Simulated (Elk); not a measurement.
Eigenvalues along a path: BaF$_{2}$, speed of light × 0.9

```
CELL_PARAMETERS angstrom
0.00000 3.10005 3.10005
3.10005 0.00000 3.10005
3.10005 3.10005 0.00000
ATOMIC_POSITIONS crystal
Ba 0.00000 0.00000 0.00000
F 0.25000 0.25000 0.25000
F 0.75000 0.75000 0.75000
```

The cell is entry 9009004 of the Crystallography Open Database, unrelaxed.

Computed with Elk 11.2.3 (with local patches); functional PBEsol, with spin–orbit coupling. Settings: a Γ-centred 9×9×9 k mesh, Fermi–Dirac smearing of 0.054 eV, R·Kmax = 7.5, lmax = 8, sphere radii Ba 2.81, F 2.00 bohr, no spin polarisation. Methods: all-electron APW+lo with Dirac cores.

This run: speed of light scaled by 0.9.

The speed of light is scaled for the sake of the experiment; factors under 1 make relativity stronger than in nature.

Elk adds spin–orbit coupling in a second variation, which leaves splittings of heavy p states low (gaps of thallium halides came out 0.2 eV above those of Dirac's equation). Elk's basis wasn't converged run by run; on seven test crystals its gaps without spin–orbit coupling lay within 0.04 eV of a second all-electron code.

Path points, in fractions of the reciprocal vectors: Γ (0.000, 0.000, 0.000), X (0.500, 0.000, 0.500), U (0.625, 0.250, 0.625), K (0.375, 0.375, 0.750), L (0.500, 0.500, 0.500), W (0.500, 0.250, 0.750). The distance column jumps between branches of the path. Levels in eV from the valence-band top; bands 11 to 34, counted from the lowest band of the run. The gap is 6.57 eV.

```
# k(1/Å) point b11 b12 b13 b14 b15 b16 b17 b18 b19 b20 b21 b22 b23 b24 b25 b26 b27 b28 b29 b30 b31 b32 b33 b34
0.000 Γ -23.66 -23.66 -18.87 -18.87 -18.86 -18.86 -9.49 -9.49 -7.07 -7.07 -7.07 -7.07 -1.56 -1.56 -1.51 -1.51 -1.51 -1.51 -0.23 -0.23 -0.07 -0.07 -0.07 -0.07
0.145 - -23.65 -23.65 -18.88 -18.88 -18.86 -18.86 -9.50 -9.50 -7.10 -7.10 -7.08 -7.08 -1.52 -1.52 -1.48 -1.48 -1.46 -1.46 -0.27 -0.27 -0.11 -0.11 -0.06 -0.06
0.290 - -23.62 -23.62 -18.92 -18.92 -18.88 -18.88 -9.52 -9.52 -7.17 -7.17 -7.09 -7.09 -1.39 -1.39 -1.38 -1.38 -1.30 -1.30 -0.46 -0.46 -0.13 -0.13 -0.04 -0.04
0.434 - -23.58 -23.58 -18.98 -18.98 -18.90 -18.90 -9.55 -9.55 -7.27 -7.27 -7.10 -7.10 -1.22 -1.22 -1.20 -1.20 -1.05 -1.05 -0.77 -0.77 -0.12 -0.12 -0.01 -0.01
0.579 - -23.52 -23.52 -19.05 -19.05 -18.93 -18.93 -9.58 -9.58 -7.38 -7.38 -7.11 -7.11 -1.09 -1.09 -1.02 -1.02 -0.97 -0.97 -0.76 -0.76 -0.13 -0.13 -0.01 -0.01
0.724 - -23.48 -23.48 -19.12 -19.12 -18.95 -18.95 -9.61 -9.61 -7.47 -7.47 -7.11 -7.11 -1.35 -1.35 -0.82 -0.82 -0.73 -0.73 -0.48 -0.48 -0.18 -0.18 -0.05 -0.05
0.869 - -23.44 -23.44 -19.16 -19.16 -18.97 -18.97 -9.63 -9.63 -7.53 -7.53 -7.11 -7.11 -1.52 -1.52 -0.61 -0.61 -0.51 -0.51 -0.27 -0.27 -0.27 -0.27 -0.14 -0.14
1.013 X -23.43 -23.43 -19.18 -19.18 -18.97 -18.97 -9.64 -9.64 -7.56 -7.56 -7.11 -7.11 -1.58 -1.58 -0.44 -0.44 -0.40 -0.40 -0.35 -0.35 -0.26 -0.26 -0.17 -0.17
1.133 - -23.43 -23.43 -19.17 -19.17 -18.98 -18.98 -9.64 -9.64 -7.55 -7.55 -7.12 -7.12 -1.55 -1.55 -0.46 -0.46 -0.41 -0.41 -0.33 -0.33 -0.28 -0.28 -0.18 -0.18
1.252 - -23.43 -23.43 -19.15 -19.15 -19.00 -19.00 -9.63 -9.63 -7.52 -7.52 -7.16 -7.16 -1.47 -1.47 -0.52 -0.52 -0.46 -0.46 -0.32 -0.32 -0.26 -0.26 -0.20 -0.20
1.372 U -23.43 -23.43 -19.12 -19.12 -19.02 -19.02 -9.63 -9.63 -7.48 -7.48 -7.20 -7.20 -1.34 -1.34 -0.60 -0.60 -0.56 -0.56 -0.35 -0.35 -0.24 -0.24 -0.17 -0.17
1.992 K -23.43 -23.43 -19.12 -19.12 -19.02 -19.02 -9.63 -9.63 -7.48 -7.48 -7.20 -7.20 -1.34 -1.34 -0.60 -0.60 -0.56 -0.56 -0.35 -0.35 -0.24 -0.24 -0.17 -0.17
2.127 - -23.45 -23.45 -19.08 -19.08 -19.05 -19.05 -9.62 -9.62 -7.42 -7.42 -7.25 -7.25 -1.18 -1.18 -0.72 -0.72 -0.70 -0.70 -0.37 -0.37 -0.31 -0.31 -0.08 -0.08
2.261 - -23.47 -23.47 -19.05 -19.05 -19.03 -19.03 -9.60 -9.60 -7.34 -7.34 -7.27 -7.27 -1.02 -1.02 -0.87 -0.87 -0.84 -0.84 -0.43 -0.43 -0.37 -0.37 -0.02 -0.02
2.395 - -23.50 -23.50 -19.04 -19.04 -18.98 -18.98 -9.58 -9.58 -7.29 -7.29 -7.26 -7.26 -1.04 -1.04 -0.99 -0.99 -0.85 -0.85 -0.60 -0.60 -0.35 -0.35 0.00 0.00
2.530 - -23.55 -23.55 -19.01 -19.01 -18.94 -18.94 -9.56 -9.56 -7.25 -7.25 -7.20 -7.20 -1.20 -1.20 -1.12 -1.12 -0.82 -0.82 -0.69 -0.69 -0.30 -0.30 -0.01 -0.01
2.664 - -23.59 -23.59 -18.96 -18.96 -18.90 -18.90 -9.54 -9.54 -7.20 -7.20 -7.15 -7.15 -1.34 -1.34 -1.27 -1.27 -1.07 -1.07 -0.51 -0.51 -0.24 -0.24 -0.04 -0.04
2.798 - -23.63 -23.63 -18.91 -18.91 -18.88 -18.88 -9.51 -9.51 -7.14 -7.14 -7.11 -7.11 -1.45 -1.45 -1.40 -1.40 -1.30 -1.30 -0.35 -0.35 -0.18 -0.18 -0.06 -0.06
2.933 - -23.65 -23.65 -18.88 -18.88 -18.86 -18.86 -9.50 -9.50 -7.09 -7.09 -7.08 -7.08 -1.53 -1.53 -1.48 -1.48 -1.46 -1.46 -0.25 -0.25 -0.11 -0.11 -0.07 -0.07
3.067 Γ -23.66 -23.66 -18.87 -18.87 -18.86 -18.86 -9.49 -9.49 -7.07 -7.07 -7.07 -7.07 -1.56 -1.56 -1.51 -1.51 -1.51 -1.51 -0.23 -0.23 -0.07 -0.07 -0.07 -0.07
3.213 - -23.65 -23.65 -18.88 -18.88 -18.86 -18.86 -9.50 -9.50 -7.09 -7.09 -7.09 -7.09 -1.52 -1.52 -1.48 -1.48 -1.45 -1.45 -0.25 -0.25 -0.11 -0.11 -0.08 -0.08
3.360 - -23.62 -23.62 -18.92 -18.92 -18.88 -18.88 -9.52 -9.52 -7.13 -7.13 -7.12 -7.12 -1.44 -1.44 -1.39 -1.39 -1.24 -1.24 -0.34 -0.34 -0.18 -0.18 -0.09 -0.09
3.506 - -23.58 -23.58 -18.98 -18.98 -18.90 -18.90 -9.54 -9.54 -7.19 -7.19 -7.17 -7.17 -1.33 -1.33 -1.28 -1.28 -0.96 -0.96 -0.48 -0.48 -0.23 -0.23 -0.11 -0.11
3.652 - -23.54 -23.54 -19.04 -19.04 -18.92 -18.92 -9.56 -9.56 -7.25 -7.25 -7.22 -7.22 -1.23 -1.23 -1.19 -1.19 -0.69 -0.69 -0.60 -0.60 -0.26 -0.26 -0.12 -0.12
3.799 - -23.50 -23.50 -19.08 -19.08 -18.94 -18.94 -9.58 -9.58 -7.28 -7.28 -7.26 -7.26 -1.16 -1.16 -1.12 -1.12 -0.69 -0.69 -0.48 -0.48 -0.27 -0.27 -0.11 -0.11
3.945 L -23.49 -23.49 -19.10 -19.10 -18.95 -18.95 -9.58 -9.58 -7.29 -7.29 -7.27 -7.27 -1.13 -1.13 -1.10 -1.10 -0.72 -0.72 -0.42 -0.42 -0.26 -0.26 -0.11 -0.11
4.064 - -23.49 -23.49 -19.10 -19.10 -18.95 -18.95 -9.59 -9.59 -7.30 -7.30 -7.27 -7.27 -1.10 -1.10 -1.07 -1.07 -0.77 -0.77 -0.41 -0.41 -0.25 -0.25 -0.10 -0.10
4.184 - -23.47 -23.47 -19.09 -19.09 -18.98 -18.98 -9.59 -9.59 -7.33 -7.33 -7.27 -7.27 -1.02 -1.02 -0.98 -0.98 -0.89 -0.89 -0.39 -0.39 -0.25 -0.25 -0.09 -0.09
4.303 - -23.46 -23.46 -19.09 -19.09 -19.01 -19.01 -9.61 -9.61 -7.38 -7.38 -7.26 -7.26 -1.06 -1.06 -0.87 -0.87 -0.83 -0.83 -0.37 -0.37 -0.26 -0.26 -0.08 -0.08
4.422 - -23.44 -23.44 -19.08 -19.08 -19.04 -19.04 -9.62 -9.62 -7.42 -7.42 -7.25 -7.25 -1.18 -1.18 -0.77 -0.77 -0.67 -0.67 -0.35 -0.35 -0.27 -0.27 -0.12 -0.12
4.542 - -23.43 -23.43 -19.08 -19.08 -19.07 -19.07 -9.62 -9.62 -7.45 -7.45 -7.24 -7.24 -1.26 -1.26 -0.69 -0.69 -0.50 -0.50 -0.36 -0.36 -0.25 -0.25 -0.20 -0.20
4.661 W -23.43 -23.43 -19.08 -19.08 -19.07 -19.07 -9.63 -9.63 -7.46 -7.46 -7.24 -7.24 -1.29 -1.29 -0.67 -0.67 -0.40 -0.40 -0.32 -0.32 -0.32 -0.32 -0.23 -0.23
4.788 - -23.43 -23.43 -19.12 -19.12 -19.04 -19.04 -9.63 -9.63 -7.48 -7.48 -7.21 -7.21 -1.35 -1.35 -0.62 -0.62 -0.39 -0.39 -0.33 -0.33 -0.32 -0.32 -0.22 -0.22
4.915 - -23.43 -23.43 -19.15 -19.15 -19.01 -19.01 -9.63 -9.63 -7.52 -7.52 -7.16 -7.16 -1.46 -1.46 -0.53 -0.53 -0.39 -0.39 -0.33 -0.33 -0.31 -0.31 -0.20 -0.20
5.041 - -23.43 -23.43 -19.17 -19.17 -18.98 -18.98 -9.64 -9.64 -7.55 -7.55 -7.12 -7.12 -1.55 -1.55 -0.47 -0.47 -0.39 -0.39 -0.35 -0.35 -0.28 -0.28 -0.18 -0.18
5.168 X -23.43 -23.43 -19.18 -19.18 -18.97 -18.97 -9.64 -9.64 -7.56 -7.56 -7.11 -7.11 -1.58 -1.58 -0.44 -0.44 -0.40 -0.40 -0.35 -0.35 -0.26 -0.26 -0.17 -0.17
```

Cost: the Elk run behind this (3 atoms in its input) needed 3.1 min of wall time on one thread of Arm Neoverse N1. The command was `OMP_NUM_THREADS=1 elk`. The host was shared with other jobs, which can slow a run.
